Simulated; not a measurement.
Ni₃Sn: a faulty run and its cure

Someone meant to compute Ni₃Sn with PBE, plane waves and PAW and wrote this input.

```yaml
crystal:
  lattice:
    - [2.2356158446, 0.0, 0.0]
    - [0.0, 2.7931136674, 0.0]
    - [0.0, 0.0, 2.3799038649]
  atoms:
    - { symbol: Ni, position: [0.5, 0.74814595, 0.83104506] }
    - { symbol: Ni, position: [0.5, 0.25185405, 0.83104506] }
    - { symbol: Ni, position: [0.0, 0.75185405, 0.16895494] }
    - { symbol: Ni, position: [0.0, 0.24814595, 0.16895494] }
    - { symbol: Ni, position: [0.0, 0.5, 0.69570259] }
    - { symbol: Ni, position: [0.5, 0.0, 0.30429741] }
    - { symbol: Sn, position: [0.5, 0.5, 0.32969023] }
    - { symbol: Sn, position: [0.0, 0.0, 0.67030977] }
basis:
  ecutwfc: 420
kpoints:
  mp_grid: { grid: [8, 8, 8] }
hamiltonian:
  xc: pbe
scf:
  occupations: { method: gaussian, width: 0.1 }
  max_iter: 84
output:
  forces: true
  stress: true
  eigenvalues: true
```

Command:

```bash
dft run input.yaml --threads 2 --pin off --max-ram 5120MiB --backend cpu --events-out ev --progress --plain --runs-dir out
```

From the log (HF is the Harris–Foulkes energy, dr2 the density residual in eV):

```text
Pseudopotential: Ni, paw, valence charge 18, recommended cutoff 420 eV (normal)
Pseudopotential: Sn, paw, valence charge 14, recommended cutoff 420 eV (normal)
Crystal: 8 atoms, lattice volume = 14.861 Å³
Basis set: ecut = 420 eV, 285 PW (Γ), exchange–correlation on 30×40×32 points (8 copies of the dense FFT grid, shifted against one another)
Bands: 82, of which v1, the nominal top of the filled ones, is band 68 counted from 1 (67 counted from 0)
Symmetry: 8 space group operations
Space group: Pmmn (ITA 59), of the structure as read, at distance tolerance 2.5e-5 Å
k-points: 125 of 512
Initial density: superposition of atomic densities, corrected by the library's trained network
SCF iter   1: HF=-46468.911860 eV  Δρ=3.46e0  dr2=1.12e3
SCF iter   2: HF=-46046.182364 eV  Δρ=1.41e0  dr2=1.66e2
SCF iter   3: HF=-45955.348783 eV  Δρ=8.63e-1  dr2=6.86e1
SCF iter   4: HF=-45932.112021 eV  Δρ=3.33e-1  dr2=1.02e1
   ...
SCF iter   9: HF=-45930.863138 eV  Δρ=2.31e-4  dr2=3.16e-6
SCF iter  10: HF=-45930.863113 eV  Δρ=5.72e-5  dr2=1.25e-7
SCF iter  11: F=-45930.863113 eV  HF=-45930.863113 eV  Δρ=1.57e-5  dr2=1.48e-8
SCF 1 converged in 11 iterations: F = -45930.863113 eV  dr2 = 1.48e-8
  Residual-converged pass: ⟨swp⟩=1.8  max |occ|·‖R‖ = 4.7e-6 eV (tolerance 6.7e-6 eV) dr2=1.48e-8  dr2_onsite=1.60e-8  max |Δocc| = 8.4e-8
SCF converged after 11 iterations
Free energy (F): -45930.863113 eV
E sigma→0 (E₀):  -45930.859620 eV
Entropy (-TS):   -0.006986 eV (-0.873 meV/atom)
Fermi energy:    145.101653 eV
--- Forces (eV/Å), atoms counted from 1 ---
  atom   1  Ni     0.00000000    -0.11970312    36.39513483
  atom   2  Ni     0.00000000     0.11970312    36.39513483
  atom   3  Ni     0.00000000     0.11970312   -36.39513483
  atom   4  Ni     0.00000000    -0.11970312   -36.39513483
  atom   5  Ni     0.00000000     0.00000000    60.22360106
  atom   6  Ni     0.00000000    -0.00000000   -60.22360106
  atom   7  Sn     0.00000000     0.00000000    22.22123875
  atom   8  Sn     0.00000000    -0.00000000   -22.22123875
--- Stress (GPa, compression-positive) ---
    20176.158024       0.000000       0.000000
        0.000000   20225.413076       0.000000
        0.000000       0.000000   20693.669572
  P = ⅓ Tr σ = 20365.0802 GPa (203650.802 kbar)
```

Task: The run converged, but its numbers aren't those of the intended crystal and state. Why?

Result: The fault is lattice vectors converted from bohr twice. Every length is 0.529 of its true value, so the cell is crushed to 15 % of its volume. The cure is the vectors in angstrom.

Mended input, as a difference (which also takes the iteration limit of the reference run):

```diff
 crystal:
   lattice:
-    - [2.2356158446, 0.0, 0.0]
-    - [0.0, 2.7931136674, 0.0]
-    - [0.0, 0.0, 2.3799038649]
+    - [4.22470335, 0.0, 0.0]
+    - [0.0, 5.27822197, 0.0]
+    - [0.0, 0.0, 4.4973683]
 scf:
-  max_iter: 84
```

The mended run converges, with no gap, a largest force of 0.035 eV/Å. The faulty run's energy lay 145 eV per atom higher.

Time of the mended run: 43 s on 2 threads of Intel(R) Xeon(R) Processor @ 2.70GHz, with other jobs on the host, peak memory 0.95 GiB.